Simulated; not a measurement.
# Fe (Im-3m): relaxation of cell and atoms with PBE

Aim: the relaxation of cell and atoms of Fe with PBE.

Everything below comes from runs of the program. Logs are shortened: lines on timing, memory, paths and dates and some standing lists are left out, and cuts for length are marked.

### Step 1. The structure

Symmetry: Im-3m, No. 229, cubic system. The conventional cell has a = 2.886 Å, b = 2.886 Å, c = 2.886 Å, α = 90.00°, β = 90.00°, γ = 90.00°. Fe (site symmetry m-3m) has 8 Fe at 2.50 Å as nearest neighbours.

### Step 2. Relaxation of cell and atoms, PBE, collinear spin, ferromagnetic start, target pressure 30 GPa, at which the enthalpy is minimised

Input file input.yaml:

```yaml
crystal:
  lattice:
    - [-1.443, 1.443, 1.443]
    - [1.443, -1.443, 1.443]
    - [1.443, 1.443, -1.443]
  atoms:
    - { symbol: Fe, position: [0.0, 0.0, 0.0], spin: 3.0 }
hamiltonian:
  xc: pbe
  pseudopotentials: { kind: paw }
magnetization:
  spin_polarized: true
kpoints:
  mp_grid: { grid: [13, 13, 13] }
scf:
  occupations: { method: fermi_dirac, width: 0.05 }
output:
  forces: true
  stress: true
  eigenvalues: true
relax:
  f_tol: 0.01
  max_steps: 40
  cell: { stress_tol: 0.05, p_target: 30.0 }
```

Potentials or basis: built-in PAW.

Launch:

```
$ dft run input.yaml --threads 2 --pin off --max-ram 5632MiB --backend cpu --events-out ev --progress --plain --runs-dir out
```

Log:

```text
Warning: RAYON_NUM_THREADS=2 ignored (pool sized by the plan → 2); use --threads N
Engine: dft, x86_64-unknown-linux-gnu
Pseudopotentials: kind: paw
Pseudopotential: Fe, paw, valence charge 16, recommended cutoff 420 eV (normal), Fe.paw
Functional definition: PBE
  parameter kappa = 0.804
  parameter beta = 0.06672455060314922
  exchange = pbe_x(kappa = kappa, mu = beta*pi^2/3)
  correlation = pbe_c(beta = beta)
Crystal: 1 atoms, lattice volume = 12.019 Å³
Basis set: ecut = 420 eV, 225 PW (Γ), exchange–correlation on 36×36×36 points (8 copies of the dense FFT grid, shifted against one another)
Bands: 14, of which v1, the nominal top of the filled ones, is band 8 counted from 1 (7 counted from 0)
Symmetry: 48 space group operations
Space group: Im-3m (ITA 229), of the structure as read, at distance tolerance 2.3e-5 Å
Magnetic group: BNS 229.140 (UNI 1642), of the structure as read, at distance tolerance 2.3e-5 Å
k-points: 84 of 2197
Non-local potential: Fe, projectors of the file, l = 0: 3, l = 1: 2, l = 2: 3, l = 3: 1
PAW form: soft (Blöchl's): semilocal exchange-correlation on the pseudo side does not see the compensation charge
PAW one-centre angular grid: Fe, 590 points (default); XC on 64 Gauss nodes
Initial density: superposition of atomic densities (chi_scale 0.1, normalization cell)
Starting moments: Σ|m| = 3 μB on 1 of 1 site
Initial wavefunctions: pseudopotential atomic-orbital guess
Functional: x = pbe(κ = 0.804, μ = 0.2195149727645171), c = pbe(β = 0.06672455060314922)
SCF iter   1: F=—  HF=-4480.339923 eV  |F-HF|=—  |Δ(HF+E_count)|=         —  Δρ=6.43e-2 (↑6.18e-2 ↓6.43e-2)  dr2=1.16e0  dr2_m=4.94e-2  M=2.586 μB ∫|m|=2.648 μB  β_m=0.30  ethr=3.10e-3  ⟨swp⟩=4.6  Hψ=11235  notcnv=0
Mixer restart at iter 1: flushing history
preconditioner: auto → none  [metal: Δε(μ)=0.009 eV  Ē_g=14.114 eV  σ=0.050 eV  W_gap=0.05  n_scr=0 (ndim 8)  ℏωp=30.3 eV  f_vac=0.000  D(μ)=1.00/eV (n_scr^D=12)]
SCF iter   2: F=—  HF=-4479.912891 eV  |F-HF|=—  |Δ(HF+E_count)|=   4.27e-1  Δρ=2.88e-2 (↑2.88e-2 ↓1.67e-2)  dr2=2.75e-2  dr2_m=4.54e-2  M=2.641 μB ∫|m|=2.728 μB  β_m=0.29  ethr=3.10e-3  ⟨swp⟩=2.7  Hψ=5290  notcnv=0  defer=180
SCF iter   3: F=—  HF=-4480.132518 eV  |F-HF|=—  |Δ(HF+E_count)|=         —  Δρ=2.56e-2 (↑2.31e-2 ↓2.56e-2)  dr2=2.11e-3  dr2_m=6.34e-2  M=2.414 μB ∫|m|=2.501 μB  β_m=0.29  ethr=1.72e-4  ⟨swp⟩=2.7  Hψ=4490  notcnv=0  defer=182
Mixer restart at iter 3: flushing history
SCF iter   4: F=—  HF=-4480.248738 eV  |F-HF|=—  |Δ(HF+E_count)|=   1.16e-1  Δρ=2.19e-2 (↑1.65e-2 ↓2.19e-2)  dr2=3.42e-3  dr2_m=3.94e-2  M=2.390 μB ∫|m|=2.485 μB  β_m=0.64  ethr=1.32e-5  ⟨swp⟩=2.0  Hψ=4407  notcnv=0  defer=180
SCF iter   5: F=—  HF=-4480.475971 eV  |F-HF|=—  |Δ(HF+E_count)|=   2.27e-1  Δρ=2.44e-2 (↑2.44e-2 ↓6.91e-3)  dr2=2.93e-2  dr2_m=2.27e-2  M=2.237 μB ∫|m|=2.364 μB  β_m=0.57  ethr=1.32e-5  ⟨swp⟩=3.2  Hψ=5647  notcnv=0  defer=180
SCF iter   6: F=—  HF=-4480.464410 eV  |F-HF|=—  |Δ(HF+E_count)|=   1.16e-2  Δρ=3.07e-3 (↑3.07e-3 ↓2.99e-3)  dr2=3.42e-3  dr2_m=7.72e-5  M=2.263 μB ∫|m|=2.402 μB  β_m=0.61  ethr=1.32e-5  ⟨swp⟩=2.0  Hψ=5520  notcnv=0  defer=174
SCF iter   7: F=—  HF=-4480.463500 eV  |F-HF|=—  |Δ(HF+E_count)|=   9.10e-4  Δρ=1.38e-3 (↑1.38e-3 ↓9.06e-4)  dr2=1.45e-5  dr2_m=1.42e-4  M=2.251 μB ∫|m|=2.389 μB  β_m=0.81  ethr=1.32e-5  ⟨swp⟩=1.2  Hψ=2512  notcnv=0  defer=174
SCF iter   8: F=—  HF=-4480.463635 eV  |F-HF|=—  |Δ(HF+E_count)|=   1.35e-4  Δρ=1.68e-3 (↑1.68e-3 ↓1.71e-4)  dr2=2.32e-4  dr2_m=7.83e-5  M=2.246 μB ∫|m|=2.383 μB  β_m=0.81  ethr=9.07e-8  ⟨swp⟩=2.2  Hψ=3413  notcnv=0  defer=174
SCF iter   9: F=—  HF=-4480.463640 eV  |F-HF|=—  |Δ(HF+E_count)|=   4.47e-6  Δρ=2.46e-4 (↑2.46e-4 ↓2.67e-5)  dr2=5.56e-6  dr2_m=1.54e-6  M=2.248 μB ∫|m|=2.385 μB  β_m=0.90  ethr=9.07e-8  ⟨swp⟩=2.0  Hψ=3727  notcnv=0  defer=174
SCF iter  10: F=—  HF=-4480.463640 eV  |F-HF|=—  |Δ(HF+E_count)|=   3.22e-7  Δρ=3.93e-5 (↑3.93e-5 ↓1.30e-5)  dr2=6.30e-8  dr2_m=7.35e-8  M=2.248 μB ∫|m|=2.385 μB  β_m=0.95  ethr=3.47e-8  ⟨swp⟩=2.3  Hψ=2977  notcnv=0  defer=174
SCF iter  11: F=—  HF=-4480.463640 eV  |F-HF|=—  |Δ(HF+E_count)|=   3.17e-9  Δρ=3.52e-6 (↑3.52e-6 ↓1.04e-6)  dr2=7.85e-10  dr2_m=3.84e-10  M=2.248 μB ∫|m|=2.385 μB  β_m=0.98  ethr=3.94e-10  ⟨swp⟩=2.6  Hψ=3642  notcnv=0  defer=174
SCF iter  12: F=-4480.463640 eV  HF=-4480.463640 eV  |F-HF|=5.82e-11  |Δ(HF+E_count)|=  1.34e-10  Δρ=7.14e-7 (↑7.14e-7 ↓2.58e-7)  dr2=7.09e-11  dr2_m=9.29e-12  M=2.248 μB ∫|m|=2.385 μB  ethr=4.90e-12  ⟨swp⟩=3.9  Hψ=7324  notcnv=0
SCF 1 converged in 12 iterations: F = -4480.463640 eV  dr2 = 7.09e-11
relax step   1: F+E_penalty+E_count = -4480.46364014 eV  Δ(F+E_penalty+E_count) = +0.000e0 eV  max|allowed force component| = 0.000e0 eV/Å  Δτ_max = 0.0000 Å  P = -9.548 GPa  Ω = 12.019 Å³  (12 SCF iters, dr2 threshold 1.00e-7 eV, accepted)
Crystal: 1 atoms, lattice volume = 10.348 Å³
Basis set: ecut = 420 eV, 201 PW (Γ), exchange–correlation on 36×36×36 points (8 copies of the dense FFT grid, shifted against one another)
Initial density: handed on by an earlier stage of this run
Starting moments: Σ|m| = 3 μB on 1 of 1 site; this step starts from the density that it was given
[... 70 lines left out ...]
SCF iter   4: F=—  HF=-4480.387032 eV  |F-HF|=—  |Δ(HF+E_count)|=   2.42e-7  Δρ=8.83e-6 (↑8.83e-6 ↓7.29e-6)  dr2=1.89e-8  dr2_m=2.18e-10  M=1.992 μB ∫|m|=2.078 μB  β_m=0.79  ethr=2.73e-11  ⟨swp⟩=2.1  Hψ=3782  notcnv=0
SCF iter   5: F=-4480.387032 eV  HF=-4480.387032 eV  |F-HF|=1.56e-8  |Δ(HF+E_count)|=   8.39e-8  Δρ=1.03e-5 (↑1.03e-5 ↓6.37e-6)  dr2=1.86e-8  dr2_m=4.85e-10  M=1.992 μB ∫|m|=2.078 μB  ethr=2.73e-11  ⟨swp⟩=2.1  Hψ=7686  notcnv=0
SCF 7 converged in 5 iterations: F = -4480.387032 eV  dr2 = 1.86e-8
relax step   7: F+E_penalty+E_count = -4480.38703195 eV  Δ(F+E_penalty+E_count) = -5.663e-4 eV  max|allowed force component| = 0.000e0 eV/Å  Δτ_max = 0.0000 Å  P = +30.000 GPa  Ω = 10.106 Å³  energy of the carried Pulay correction = -2.489e-6 eV  (5 SCF iters, dr2 threshold 2.81e-8 eV, accepted)
iter 1 solved again at ethr=1.41e-9 eV; its pass at ethr=3.10e-3 eV (dr2=2.25e-7 eV) is discarded
SCF iter   1: F=—  HF=-4480.387032 eV  |F-HF|=—  |Δ(HF+E_count)|=         —  Δρ=3.77e-6 (↑3.77e-6 ↓1.91e-6)  dr2=1.91e-9  dr2_m=1.21e-10  M=1.992 μB ∫|m|=2.078 μB  β_m=0.65  ethr=1.41e-9  ⟨swp⟩=3.8  Hψ=19714  notcnv=0
preconditioner: auto → none  [metal: Δε(μ)=0.027 eV  Ē_g=16.306 eV  σ=0.050 eV  W_gap=0.13  n_scr=0 (ndim 8)  ℏωp=33.0 eV  f_vac=0.000  D(μ)=0.85/eV (n_scr^D=12)]
SCF iter   2: F=—  HF=-4480.387032 eV  |F-HF|=—  |Δ(HF+E_count)|=   4.65e-9  Δρ=2.13e-6 (↑2.13e-6 ↓1.38e-6)  dr2=5.15e-10  dr2_m=3.19e-11  M=1.992 μB ∫|m|=2.078 μB  β_m=0.37  ethr=1.20e-11  ⟨swp⟩=2.0  Hψ=3700  notcnv=0
SCF iter   3: F=—  HF=-4480.387032 eV  |F-HF|=—  |Δ(HF+E_count)|=  3.86e-10  Δρ=1.17e-6 (↑1.17e-6 ↓5.77e-7)  dr2=1.81e-10  dr2_m=2.48e-11  M=1.992 μB ∫|m|=2.078 μB  β_m=0.68  ethr=3.22e-12  ⟨swp⟩=2.5  Hψ=3600  notcnv=0
SCF iter   4: F=—  HF=-4480.387032 eV  |F-HF|=—  |Δ(HF+E_count)|=   3.15e-9  Δρ=2.90e-7 (↑2.90e-7 ↓2.34e-7)  dr2=1.73e-11  dr2_m=1.86e-13  M=1.992 μB ∫|m|=2.078 μB  β_m=0.65  ethr=1.13e-12  ⟨swp⟩=2.0  Hψ=3751  notcnv=0
SCF iter   5: F=-4480.387032 eV  HF=-4480.387032 eV  |F-HF|=2.73e-12  |Δ(HF+E_count)|=  7.28e-12  Δρ=1.28e-7 (↑1.28e-7 ↓1.10e-7)  dr2=3.74e-12  dr2_m=1.70e-14  M=1.992 μB ∫|m|=2.078 μB  ethr=1.00e-12  ⟨swp⟩=3.3  Hψ=8318  notcnv=0
SCF 8 converged in 5 iterations: F = -4480.387032 eV  dr2 = 3.74e-12
relax step   8: F+E_penalty+E_count = -4480.38703197 eV  Δ(F+E_penalty+E_count) = -1.166e-8 eV  max|allowed force component| = 0.000e0 eV/Å  Δτ_max = 0.0000 Å  P = +30.001 GPa  Ω = 10.106 Å³  stress off target by 1.40e-3 GPa  SCF on the basis re-selected at this cell (its energy is not comparable with the rows above)  (5 SCF iters)
basis re-selected at this cell: Δ(F+E_penalty+E_count) = -1.166e-8 eV, ΔP = +0.002 GPa vs the last step (what re-selecting the basis moved, of the pressure what is left beyond the Pulay correction that the steps carried, after the strain that the cell walked since its last selection, with what the two solves' SCF thresholds leave and, on support functions, any second-order correction that the steps lacked; it is no measure of the basis error at this ecutwfc). This SCF's stress stands 1.40e-3 GPa from its target on what of the cell is left free (relax.cell.stress_tol is 5.00e-2 GPa) and its largest allowed force component is 0.00e0 eV/Å (relax.f_tol is 1.00e-2 eV/Å): within both
SCF converged after 5 iterations
Magnetization: 1.9918 μB (8.9959 up, 7.0041 down)
Absolute magnetization: 2.0783 μB (∫|ρ↑−ρ↓|, with the PAW one-centre terms)
Spin contamination: 0.0262 ħ² per cell (⟨S²⟩ above its minimum at these occupations)
Per-site moments (μB) at R_I (Å): [(2.0183479994834204, 0.9730912053675594)]
Free energy (F): -4480.387032 eV
Harris-Foulkes:  -4480.387032 eV  (|F-HF|=2.73e-12)
Internal energy: -4480.379928 eV  (E = F + TS)
E sigma→0 (E₀):  -4480.383480 eV
Entropy (-TS):   -0.007104 eV (-7.104 meV/atom)
Fermi energy:    21.502310 eV
--- Per-component energies (eV) ---
  E_band       = -170.320712
  E_kinetic    = 354.682595
  E_local      = -1918.652501  (includes V_loc(G=0)·N_el)
  E_nonlocal   = 216.949385
  E_hartree    = 814.185566
  E_xc         = -119.360582
  E_vxc        = -153.808789  (∫ρ·V_xc dr)
  E_paw        = -1365.705299  (= ΣΔE_a)
  E_vpaw       = -297.863387  (= ΣTr[D̂ρ^β])
  E_aug_tail   = 0.000965  (compensation charges beyond the density's cutoff)
  E_ewald      = -2462.480058
  E_smearing   = -0.007104  (= −TS)
  E_closure    = 0.000000  (closes the sum)
  Σ components = -4480.387032   (vs F -4480.387032, Δ=0.00e0)
--- Forces (eV/Å), atoms counted from 1 ---
  atom   1  Fe    -0.00000000    -0.00000000    -0.00000000
  max |Σ_I F_I| component: 1.68e-31 eV/Å
--- Stress (GPa, compression-positive) ---
       30.001400       0.000000      -0.000000
        0.000000      30.001400      -0.000000
       -0.000000      -0.000000      30.001400
  P = ⅓ Tr σ = 30.0014 GPa (300.014 kbar)
--- Band table (eV; the first three rows and the last of 168) ---
  k-point 0 ↑: bands = ["-66.8117", "-32.4873", "-32.4873", "-32.4873", "12.1381", "18.8532", "18.8532", "18.8532", "20.3221", "20.3221", "46.7258", "46.7258", "46.7258", "53.0972"]
  k-point 1 ↑: bands = ["-66.8042", "-32.5236", "-32.4989", "-32.4873", "12.4080", "18.7715", "18.8435", "19.0101", "20.2414", "20.3289", "45.4943", "46.4607", "46.7052", "52.3841"]
  k-point 2 ↑: bands = ["-66.7835", "-32.6236", "-32.5312", "-32.4875", "13.1777", "18.5494", "18.7723", "19.4590", "20.1061", "20.3521", "42.7074", "45.4132", "46.6561", "50.9476"]
  k-point 83 ↓: bands = ["-64.1711", "-30.5865", "-30.5793", "-30.5793", "17.5023", "17.5145", "23.5734", "23.5734", "23.6861", "31.6220", "32.6555", "32.6555", "39.4074", "39.8932"]
--- Relaxed structure (6 steps of the walk, 6 accepted, 2 SCFs on fresh bases) ---
  F+E_penalty+E_count = -4480.38703197 eV   max|allowed force component| = 0.000e0 eV/Å   (the final SCF, on the basis selected at the relaxed cell)
  cell:  # Å, volume = 10.1057 Å³
    - [-1.361974471187922, 1.361974471187922, 1.361974471187922]
    - [1.361974471187922, -1.361974471187922, 1.361974471187922]
    - [1.361974471187922, 1.361974471187922, -1.361974471187922]
  atoms:
    - { symbol: Fe, position: [0.0, 0.0, 0.0] }
```

Run time: 3.7 s. Hardware: 2 threads of AMD EPYC 9R45 (Zen 5), shared host; peak memory 0.33 GiB.

What came out:

```
Free energy                                            : -4480.3870 eV
Relaxed volume                                         : 10.11 Å³/atom
Relaxed cell                                           : a = 2.359 Å, b = 2.359 Å, c = 2.359 Å, α = 109.47°, β = 109.47°, γ = 109.47°
Space group after relaxing (to 0.05 Å)                 : Im-3m (No. 229)
Energy change on relaxing (the enthalpy is what falls) : +76.6 meV/atom
Ionic steps                                            : 8
Pressure after relaxing                                : 30.0 GPa
Band gap on the k mesh                                 : none (metal or under the smearing width)
Net moment                                             : 1.99 μB per cell
Absolute moment                                        : 2.08 μB per cell
Site moments                                           : Fe +2.02 μB
```

Step by step:
```csv
step,energy change (eV),largest force (eV/Å),volume (Å³)
1,0.0000,0.0000,12.02
2,0.0360,0.0000,10.35
3,0.0961,0.0000,10.00
4,0.0748,0.0000,10.11
5,0.0756,0.0000,10.10
6,0.0772,0.0000,10.10
7,0.0766,0.0000,10.11
8,0.0766,0.0000,10.11
```

Final structure:
```cif
data_structure
_symmetry_space_group_name_H-M 'P 1'
_symmetry_Int_Tables_number 1
_cell_length_a 2.3590
_cell_length_b 2.3590
_cell_length_c 2.3590
_cell_angle_alpha 109.471
_cell_angle_beta 109.471
_cell_angle_gamma 109.471
_cell_volume 10.11
loop_
_atom_site_label
_atom_site_type_symbol
_atom_site_fract_x
_atom_site_fract_y
_atom_site_fract_z
_atom_site_occupancy
Fe1 Fe 0.00000 0.00000 0.00000 1
```

Caveat: the volume moved by over 15 %; the plane-wave basis is chosen anew once the cell has moved, so the energies of steps on either side of that aren't comparable.
